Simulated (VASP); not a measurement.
# TiNi (Pm-3m) in VASP: notebook

Runs on TiNi. Level: PBE. Tasks: single point.

Everything below comes from runs of VASP 6.6.1. Logs are shortened: lines on timing, memory, paths and dates and some standing lists are left out, and cuts for length are marked.

**1. The cell of the first run**

Symmetry: Pm-3m, No. 221, cubic system. Conventional cell: a = 3.027 Å, b = 3.027 Å, c = 3.027 Å, α = 90.00°, β = 90.00°, γ = 90.00°. Around Ni (site symmetry m-3m) lie 8 Ti at 2.62 Å. Ti (site symmetry m-3m) has 8 Ni at 2.62 Å as nearest neighbours.

The cell comes from a database or a generator and needn't be the stable form of this composition.

**2. Single point, PBE, collinear spin, typed start (volume scaled by 1.04)**

INCAR reads:

```
ALGO = Fast
EDIFF = 1E-6
ENCUT = 520
GGA = PE
ISIF = 2
ISMEAR = -1
ISPIN = 2
LASPH = True
LCHARG = True
LELF = True
LMAXMIX = 4
LORBIT = 11
LREAL = False
LVHAR = True
LWAVE = False
MAGMOM = 1 1
NBANDS = 22
NELM = 150
PREC = Accurate
SIGMA = 0.05
```

KPOINTS reads:

```
k-points
0
Gamma
  9 9 9
```

POSCAR reads:

```
TiNi
1.0
    3.0273872988      0.0000000000      0.0000000000
    0.0000000000      3.0273872988      0.0000000000
    0.0000000000      0.0000000000      3.0273872988
Ni Ti
1 1
Direct
    0.0000000000      0.0000000000      0.0000000000
    0.5000000000      0.5000000000      0.5000000000
```

Potentials or basis: VASP PAW PBE potentials, release 64 (Ni, Ti_sv).

On the command line:

```
$ cat potpaw_PBE.64/Ni/POTCAR potpaw_PBE.64/Ti_sv/POTCAR > POTCAR
$ mpirun -np 1 vasp_std > vasp.out
```

OUTCAR:

```text
EDIFF = 1E-6
   ENCUT = 520
   GGA = PE
   ISIF = 2
   ISMEAR = -1
   ISPIN = 2
   LASPH = True
   LORBIT = 11
   LREAL = False
   NELM = 150
   PREC = Accurate

 ion  position               nearest neighbor table
   1  0.000  0.000  0.000-   2 2.62   2 2.62   2 2.62   2 2.62   2 2.62   2 2.62   2 2.62   2 2.62

   2  0.500  0.500  0.500-   1 2.62   1 2.62   1 2.62   1 2.62   1 2.62   1 2.62   1 2.62   1 2.62

  LATTYP: Found a simple cubic cell.
 ALAT       =     3.0273872988

  Lattice vectors:

 A1 = (   3.0273872988,   0.0000000000,   0.0000000000)
 A2 = (   0.0000000000,   3.0273872988,   0.0000000000)
 A3 = (   0.0000000000,   0.0000000000,   3.0273872988)

Analysis of symmetry for initial positions (statically):
=====================================================================
 Subroutine PRICEL returns:
 Original cell was already a primitive cell.

 Routine SETGRP: Setting up the symmetry group for a
 simple cubic supercell.

 Subroutine GETGRP returns: Found 48 space group operations
 (whereof 48 operations were pure point group operations)
 out of a pool of 48 trial point group operations.

The static configuration has the point symmetry O_h .

Analysis of symmetry for dynamics (positions and initial velocities):
=====================================================================
 Subroutine PRICEL returns:
 Original cell was already a primitive cell.

 Routine SETGRP: Setting up the symmetry group for a
 simple cubic supercell.

 Subroutine GETGRP returns: Found 48 space group operations
 (whereof 48 operations were pure point group operations)
 out of a pool of 48 trial point group operations.

The dynamic configuration has the point symmetry O_h .

Analysis of structural, dynamic, and magnetic symmetry:
=====================================================================
 Subroutine PRICEL returns:
 Original cell was already a primitive cell.

 Routine SETGRP: Setting up the symmetry group for a
 simple cubic supercell.

 Subroutine GETGRP returns: Found 48 space group operations
 (whereof 48 operations were pure point group operations)
 out of a pool of 48 trial point group operations.

The overall configuration has the point symmetry O_h .

 Subroutine INISYM returns: Found 48 space group operations
 (whereof 48 operations are pure point group operations),
 and found     1 'primitive' translations

----------------------------------------------------------------------------------------

                                     Primitive cell

  volume of cell :      27.7462

  direct lattice vectors                    reciprocal lattice vectors
     3.027387299  0.000000000  0.000000000     0.330317829  0.000000000  0.000000000
     0.000000000  3.027387299  0.000000000     0.000000000  0.330317829  0.000000000
     0.000000000  0.000000000  3.027387299     0.000000000  0.000000000  0.330317829

  length of vectors
     3.027387299  3.027387299  3.027387299     0.330317829  0.330317829  0.330317829

  position of ions in fractional coordinates (direct lattice)
     0.000000000  0.000000000  0.000000000
     0.500000000  0.500000000  0.500000000

  ion indices of the primitive-cell ions
   primitive index   ion index
                 1           1
                 2           2

----------------------------------------------------------------------------------------

 KPOINTS: k-points

Automatic generation of k-mesh.
 Grid dimensions read from file:
 generate k-points for:    9    9    9

 Generating k-lattice:

  Cartesian coordinates                     Fractional coordinates (reciprocal lattice)
     0.036701981  0.000000000  0.000000000     0.111111111  0.000000000  0.000000000
     0.000000000  0.036701981  0.000000000     0.000000000  0.111111111  0.000000000
     0.000000000  0.000000000  0.036701981     0.000000000  0.000000000  0.111111111

  Length of vectors
     0.036701981  0.036701981  0.036701981

  Shift w.r.t. Gamma in fractional coordinates (k-lattice)
     0.000000000  0.000000000  0.000000000

 Subroutine IBZKPT returns following result:
 ===========================================

 Found     35 irreducible k-points:

 Following reciprocal coordinates:
            Coordinates               Weight
  0.000000  0.000000  0.000000      1.000000
  0.111111  0.000000  0.000000      6.000000
  0.222222  0.000000  0.000000      6.000000
  0.333333  0.000000  0.000000      6.000000
  0.444444  0.000000  0.000000      6.000000
  0.111111  0.111111  0.000000     12.000000
[... 16 lines left out ...]
  0.333333  0.333333  0.111111     24.000000
  0.444444  0.333333  0.111111     48.000000
 [... further k-points ...]
   k-points           NKPTS =     35   k-points in BZ     NKDIM =     35   number of bands    NBANDS=     22
   number of dos      NEDOS =    301   number of ions     NIONS =      2
   total plane-waves  NPLWV =  13824
   dimension x,y,z NGX =    24 NGY =   24 NGZ =   24
   dimension x,y,z NGXF=    48 NGYF=   48 NGZF=   48
   ions per type =               1   1
   NGX,Y,Z   is equivalent  to a cutoff of  13.18, 13.18, 13.18 a.u.
   NGXF,Y,Z  is equivalent  to a cutoff of  26.36, 26.36, 26.36 a.u.
 SYSTEM =  unknown system
   PREC   = accura    normal or accurate (medium, high low for compatibility)
   ISTART =      0    job   : 0-new  1-cont  2-samecut
   ICHARG =      2    charge: 1-file 2-atom 10-const
   ISPIN  =      2    spin polarized calculation?
   LNONCOLLINEAR =      F non collinear calculations
   LSORBIT =      F    spin-orbit coupling
   LASPH  =      T    aspherical Exc in radial PAW
   ENCUT  =  520.0 eV  38.22 Ry    6.18 a.u.   5.63  5.63  5.63*2*pi/ulx,y,z
   NELM   =    150;   NELMIN=  2; NELMDL= -5     # of ELM steps
   EDIFF  = 0.1E-05   stopping-criterion for ELM
   LREAL  =      F    real-space projection
   EDIFFG = 0.1E-04   stopping-criterion for IOM
   NSW    =      0    number of steps for IOM
   IBRION =     -1    ionic relax: 0-MD 1-quasi-New 2-CG
   NFREE  =      0    steps in history (QN), initial steepest desc. (CG)
   ISIF   =      2    stress and relaxation
   ISYM   =      2    0-nonsym 1-usesym 2-fastsym
   POTIM  = 0.5000    time-step for ionic-motion
   TEBEG  =    0.0;   TEEND  =   0.0 temperature during run
   PSTRESS=    0.0 pullay stress
   NELECT =      22.0000    total number of electrons
   NUPDOWN=      -1.0000    fix difference up-down
   EMIN   =  10.00;   EMAX   =-10.00  energy-range for DOS
   EFERMI =   0.00;   METHOD = LEGACY
   ISMEAR =    -1;   SIGMA  =   0.05  broadening in eV -4-tet -1-fermi 0-gaus
   EFERMI_NEDOS =   21; number of points for ismear=-14 and -15
   IALGO  =     68    algorithm
   IMIX   =      4    mixing-type and parameters
     AMIX     =   0.40;   BMIX     =  1.00
     AMIX_MAG =   1.60;   BMIX_MAG =  1.00
  volume/ion in A,a.u.               =      13.87        93.62
  Fermi-wavevector in a.u.,A,eV,Ry     =   1.515239  2.863386 31.238276  2.295949
  Thomas-Fermi vector in A             =   2.624789
   LORBIT       =     11    0 simple, 1 ext, 2 COOP (PROOUT), +10 PAW based schemes
   GGA     = PE    functional components
   LHFCALC =     F    Hartree Fock is set to
   AEXX    =    0.0000 exact exchange contribution
   IVDW    =     0    specifies the selected vdW correction
   LEPSILON=     F    determine dielectric tensor
   LRPA    =     F    only Hartree local field effects (RPA)
 spin polarized calculation
 RMM-DIIS sequential band-by-band and
  energy-cutoff  :      520.00
  volume of cell :       27.75
 maximum number of plane-waves:       756
 NGX is ok and might be reduce to    24
   NGX = 11   NGY = 11   NGZ = 11

 number of electron      21.9999997 magnetization       0.0111631

 Free energy of the ion-electron system (eV)
  ---------------------------------------------------
  ext. energy  EPLUGINS =         0.00000000
  ---------------------------------------------------
  free energy    TOTEN  =       -14.02026194 eV

  energy without entropy =      -13.98934105  energy(sigma->0) =      -14.00480149

 E-fermi :   9.1502     XC(G=0): -12.2939

 val. band max:        9.1492740011   @ k =   0.3333   0.1111   0.1111
 cond. band min:       9.1526092341   @ k =   0.4444   0.4444   0.1111
 fundamental gap:      0.0033352329
 Fermi energy:         9.1502031689

 spin component 1

 k-point     1 :       0.0000    0.0000    0.0000
  band No.  band energies     occupation
      1     -48.0989      1.00000
      2     -24.2051      1.00000
      3     -24.2051      1.00000
      4     -24.2051      1.00000
      5       1.4905      1.00000
      6       5.4448      1.00000
[... 14 lines left out ...]
     21      27.0278      0.00000
     22      29.8764      0.00000
[... 552 lines left out ...]
  band No.  band energies     occupation
      1     -48.0523      1.00000
      2     -24.4230      1.00000
      3     -24.3629      1.00000
      4     -24.1963      1.00000
      5       5.0845      1.00000
      6       5.6553      1.00000
[... 14 lines left out ...]
     21      25.2947      0.00000
     22      28.3206      0.00000

 [... further k-points ...]

 spin component 2

 k-point     1 :       0.0000    0.0000    0.0000
  band No.  band energies     occupation
      1     -48.0938      1.00000
      2     -24.2001      1.00000
      3     -24.2001      1.00000
      4     -24.2001      1.00000
      5       1.4934      1.00000
      6       5.4501      1.00000
[... 14 lines left out ...]
     21      27.0307      0.00000
     22      29.8794      0.00000
[... 552 lines left out ...]
  band No.  band energies     occupation
      1     -48.0472      1.00000
      2     -24.4179      1.00000
      3     -24.3579      1.00000
      4     -24.1912      1.00000
      5       5.0880      1.00000
      6       5.6586      1.00000
[... 14 lines left out ...]
     21      25.2981      0.00000
     22      28.3243      0.00000

 [... further k-points ...]

------------------------ aborting loop because EDIFF is reached ----------------------------------------

  FORCE on cell =-STRESS in cart. coord.  units (eV):
  Direction    XX          YY          ZZ          XY          YZ          ZX
  --------------------------------------------------------------------------------------
  -------------------------------------------------------------------------------------
  Total       -0.4345870     -0.4345870     -0.4345870      0.0000000      0.0000000      0.0000000
  in kB      -25.0947776    -25.0947776    -25.0947776      0.0000000      0.0000000      0.0000000
  external PRESSURE =     -25.0947776 kB  Pullay stress =       0.0000000 kB

 VOLUME and BASIS-vectors are now :
 -----------------------------------------------------------------------------
  energy-cutoff  :      520.00
  volume of cell :       27.75
      direct lattice vectors                 reciprocal lattice vectors
     3.027387299  0.000000000  0.000000000     0.330317829  0.000000000  0.000000000
     0.000000000  3.027387299  0.000000000     0.000000000  0.330317829  0.000000000
     0.000000000  0.000000000  3.027387299     0.000000000  0.000000000  0.330317829

 POSITION                                       TOTAL-FORCE (eV/Angst)
 -----------------------------------------------------------------------------------
      0.00000      0.00000      0.00000         0.000000      0.000000      0.000000
      1.51369      1.51369      1.51369         0.000000      0.000000      0.000000
 -----------------------------------------------------------------------------------
    total drift:                                0.000000      0.000000     -0.000000

  FREE ENERGIE OF THE ION-ELECTRON SYSTEM (eV)
  ---------------------------------------------------
  free  energy   TOTEN  =       -14.0202619363 eV

  energy  without entropy=      -13.9893410468  energy(sigma->0) =      -14.00480149

 total charge

# of ion       s       p       d       tot
------------------------------------------
    1        0.563   0.452   8.308   9.323
    2        2.232   6.151   1.829  10.212
--------------------------------------------------
tot          2.795   6.603  10.137  19.535

 magnetization (x)

# of ion       s       p       d       tot
------------------------------------------
    1        0.000   0.000   0.003   0.004
    2        0.000   0.000   0.005   0.005
--------------------------------------------------
tot          0.000   0.001   0.008   0.009
```

Run time: 97 s. Hardware: 1 thread of AMD EPYC, shared host; peak memory 0.13 GiB.

Results:

```
Free energy                                           : -14.0203 eV
Pressure                                              : -2.5 GPa
Band gap on the k mesh                                : none (metal or under the smearing width)
Net moment                                            : 0.01 μB per cell
Valence electrons inside the program's atomic spheres : Ni 9.32; Ti 10.21
```

Levels at points of the mesh, in eV from the Fermi level:
Spin up:
| k point | band 7 | band 8 | band 9 | band 10 | band 11 | band 12 | band 13 | band 14 | band 15 | band 16 |
| --- | --- | --- | --- | --- | --- | --- | --- | --- | --- | --- |
| (0.00, 0.00, 0.00) | -3.71 | -1.92 | -1.92 | -1.92 | 0.41 | 0.41 | 2.45 | 2.45 | 2.45 | 8.43 |
Spin down:
```tsv
k point	band 8	band 9	band 10	band 11	band 12	band 13	band 14	band 15
(0.00, 0.00, 0.00)	-1.92	-1.92	-1.92	0.42	0.42	2.46	2.46	2.46
```

(Continued in part 2 of 2.)
